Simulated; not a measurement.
# Sensitivity of the gradients in NaZn₂P₂HO₈ to the input

This input was run with an electronic-structure code:

```yaml
crystal:
  lattice:
    - [5.115, 0.0, 0.0]
    - [-2.3458801743, 8.2956908819, 0.0]
    - [-1.5944295142, -1.5557515517, 8.5123341472]
  atoms:
    - { symbol: Na, position: [0.4144307105, 0.1876517117, 0.6929576017] }
    - { symbol: Na, position: [0.5855692895, 0.8123482883, 0.3070423983] }
    - { symbol: Zn, position: [0.6732869073, 0.3826783726, 0.1067329751] }
    - { symbol: Zn, position: [0.3267130927, 0.6173216274, 0.8932670249] }
    - { symbol: Zn, position: [0.2224561336, 0.1132093688, 0.2625983892] }
    - { symbol: Zn, position: [0.7775438664, 0.8867906312, 0.7374016108] }
    - { symbol: H, position: [0.0849247108, 0.5642890912, 0.3756761473] }
    - { symbol: H, position: [0.9150752892, 0.4357109088, 0.6243238527] }
    - { symbol: P, position: [0.8436628239, 0.24555129, 0.421380233] }
    - { symbol: P, position: [0.1563371761, 0.75444871, 0.578619767] }
    - { symbol: P, position: [0.0911314131, 0.2488424468, 0.9398128284] }
    - { symbol: P, position: [0.9088685869, 0.7511575532, 0.0601871716] }
    - { symbol: O, position: [0.8725472298, 0.3819820843, 0.320572558] }
    - { symbol: O, position: [0.1274527702, 0.6180179157, 0.679427442] }
    - { symbol: O, position: [0.7902666569, 0.3188674615, 0.5842954829] }
    - { symbol: O, position: [0.2097333431, 0.6811325385, 0.4157045171] }
    - { symbol: O, position: [0.1129461206, 0.196116258, 0.4533119162] }
    - { symbol: O, position: [0.8870538794, 0.803883742, 0.5466880838] }
    - { symbol: O, position: [0.2728874918, 0.2651827587, 0.1108086486] }
    - { symbol: O, position: [0.7271125082, 0.7348172413, 0.8891913514] }
    - { symbol: O, position: [0.5898083573, 0.094533271, 0.3481296216] }
    - { symbol: O, position: [0.4101916427, 0.905466729, 0.6518703784] }
    - { symbol: O, position: [0.0665121976, 0.084520461, 0.8393826307] }
    - { symbol: O, position: [0.9334878024, 0.915479539, 0.1606173693] }
    - { symbol: O, position: [0.2744975378, 0.3834415305, 0.8687111877] }
    - { symbol: O, position: [0.7255024622, 0.6165584695, 0.1312888123] }
    - { symbol: O, position: [0.8022173307, 0.2678936787, 0.9461033417] }
    - { symbol: O, position: [0.1977826693, 0.7321063213, 0.0538966583] }
kpoints:
  mp_grid: { grid: [4, 3, 3] }
scf:
  occupations: { method: fermi_dirac, width: 0.02 }
  algorithm: direct_min
  eigensolver: { kind: davidson }
hamiltonian:
  xc: pbe
  pseudopotentials: { kind: paw }
output:
  forces: true
  stress: true
  populations: true
  efg:
    quadrupole_moments_barn: { Na: 0.104, Zn: 0.122, H: 0.00285783, O: -0.02558 }
    contact_densities: true
basis:
  ecutwfc: "800 eV"
```

```sh
dft run input.yaml --threads 4 --pin off --max-ram 8192MiB --backend cpu --events-out ev --progress --plain --runs-dir out
```

It converged. Of its output the block on the nuclei alone is shown, without the SCF iterations, energies, forces and stress (one atom of each set):

```
--- PAW observables at the nuclei: V_zz in 10²¹ V/m², potentials from the cell's mean, atoms counted from 1 ---
  atom   1  Na V_zz =    -0.450357   η = 0.2448   by run symmetry: allowed   C_q = -1.1325 MHz
            electrostatic potential = -977.884385 V   contact ρ = 5904.009305 e/Å³
  atom   3  Zn V_zz =    -2.993481   η = 0.8337   by run symmetry: allowed   C_q = -8.8306 MHz
            electrostatic potential = -3939.988263 V   contact ρ = 166584.153093 e/Å³
  atom   5  Zn V_zz =    +2.585154   η = 0.8095   by run symmetry: allowed   C_q = +7.6261 MHz
            electrostatic potential = -3939.998743 V   contact ρ = 166585.629931 e/Å³
  atom   7  H  V_zz =    +2.442989   η = 0.1473   by run symmetry: allowed   C_q = +0.1688 MHz
            electrostatic potential = -36.420057 V   contact ρ = 2.625973 e/Å³
  atom   9  P  V_zz =    +2.287765   η = 0.5054   by run symmetry: allowed
            electrostatic potential = -1487.710746 V   contact ρ = 16008.025113 e/Å³
  atom  11  P  V_zz =    +1.707795   η = 0.2112   by run symmetry: allowed
            electrostatic potential = -1487.834309 V   contact ρ = 16007.925923 e/Å³
  atom  13  O  V_zz =    +9.521650   η = 0.6526   by run symmetry: allowed   C_q = -5.8893 MHz
            electrostatic potential = -619.208928 V   contact ρ = 2155.878411 e/Å³
  atom  15  O  V_zz =   -11.316959   η = 0.9951   by run symmetry: allowed   C_q = +6.9998 MHz
            electrostatic potential = -618.597922 V   contact ρ = 2155.280495 e/Å³
  atom  17  O  V_zz =    +8.569778   η = 0.7479   by run symmetry: allowed   C_q = -5.3006 MHz
            electrostatic potential = -619.378497 V   contact ρ = 2156.479240 e/Å³
  atom  19  O  V_zz =    +8.899306   η = 0.9074   by run symmetry: allowed   C_q = -5.5044 MHz
            electrostatic potential = -618.855201 V   contact ρ = 2155.900251 e/Å³
  atom  21  O  V_zz =    +9.349892   η = 0.4442   by run symmetry: allowed   C_q = -5.7831 MHz
            electrostatic potential = -619.232218 V   contact ρ = 2156.052986 e/Å³
  atom  23  O  V_zz =   +10.318009   η = 0.2934   by run symmetry: allowed   C_q = -6.3819 MHz
            electrostatic potential = -619.462978 V   contact ρ = 2155.614504 e/Å³
  atom  25  O  V_zz =    +9.489049   η = 0.4351   by run symmetry: allowed   C_q = -5.8692 MHz
            electrostatic potential = -619.423162 V   contact ρ = 2156.086850 e/Å³
  atom  27  O  V_zz =   +10.016133   η = 0.3770   by run symmetry: allowed   C_q = -6.1952 MHz
            electrostatic potential = -619.274310 V   contact ρ = 2155.971960 e/Å³
```

**Question.** Can these gradients be trusted, and how do they compare with a run on standard settings?

**Answer.** They agree with the standard run. Against the standard input the change is `basis.ecutwfc`: not typed → 800 eV; `scf.algorithm`: not typed → direct_min; `scf.eigensolver.kind`: not typed → davidson. A site carries the number of its first atom; V_zz in 10²¹ V/m².

```json
{"site": "Na", "V_zz standard": "-0.45", "η standard": "0.25", "V_zz here": "-0.45", "η here": "0.24"}
{"site": "Zn3", "V_zz standard": "-3.00", "η standard": "0.83", "V_zz here": "-2.99", "η here": "0.83"}
{"site": "Zn5", "V_zz standard": "2.59", "η standard": "0.81", "V_zz here": "2.59", "η here": "0.81"}
{"site": "H", "V_zz standard": "2.49", "η standard": "0.15", "V_zz here": "2.44", "η here": "0.15"}
{"site": "P9", "V_zz standard": "2.28", "η standard": "0.51", "V_zz here": "2.29", "η here": "0.51"}
{"site": "P11", "V_zz standard": "1.71", "η standard": "0.21", "V_zz here": "1.71", "η here": "0.21"}
{"site": "O13", "V_zz standard": "9.51", "η standard": "0.65", "V_zz here": "9.52", "η here": "0.65"}
{"site": "O15", "V_zz standard": "-11.32", "η standard": "0.99", "V_zz here": "-11.32", "η here": "1.00"}
{"site": "O19", "V_zz standard": "8.88", "η standard": "0.91", "V_zz here": "8.90", "η here": "0.91"}
{"site": "O21", "V_zz standard": "9.34", "η standard": "0.45", "V_zz here": "9.35", "η here": "0.44"}
{"site": "O23", "V_zz standard": "10.30", "η standard": "0.29", "V_zz here": "10.32", "η here": "0.29"}
{"site": "O27", "V_zz standard": "10.00", "η standard": "0.38", "V_zz here": "10.02", "η here": "0.38"}
```

The largest change of V_zz is on H, from 2.49 to 2.44. In per cent, |V_zz| changes by 0 on Zn, -2 on H, 0 on P, 0 on O (all sites that start above 0.5). The table leaves out 2 of the 14 sites, with |V_zz| up to 9.49; their tensors move by 0.02 at most along any direction. The statements above cover all sites.

Of two timed runs behind this (inputs of 28 atoms), the shorter took 75 s of wall time and the longer 80 s, on 4 threads of Intel Xeon 6975P-C (Granite Rapids). The hosts were shared with other jobs. The program was a development build.
